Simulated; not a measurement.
A run of the program is set up as follows.

The input input.yaml:

```yaml
crystal:
  lattice:
    - [2.1534146819, 1.2432745463, 3.5737473948]
    - [-2.1534146819, 1.2432745463, 3.5737473948]
    - [0.0, -2.4865490925, 3.5737473948]
  atoms:
    - { symbol: Sb, position: [0.5, 0.5, 0.5] }
    - { symbol: Sn, position: [0.0, 0.0, 0.0] }
kpoints:
  mp_grid: { grid: [8, 8, 8] }
scf:
  occupations: { method: gaussian, width: 0.018 }
hamiltonian:
  xc: pbe
  pseudopotentials: { kind: all_electron, lapw: { basis_error: 0.001 } }
output:
  forces: true
  stress: true
  eigenvalues: true
```

Potentials or basis: all-electron LAPW, scalar-relativistic.

Launch:

```console
$ dft run input.yaml --threads 1 --pin off --max-ram 3072MiB --backend cpu --events-out ev --progress --plain --runs-dir out
```

(1) Estimate the pressure.

## Answers

(1) 1.7 GPa.

The PBE single point behind this (2 atoms in its input) took 22 s of wall time on one thread of Intel Xeon at 2.7 GHz, with a peak memory of 0.43 GiB. The host was shared with other jobs. The program was a development build.
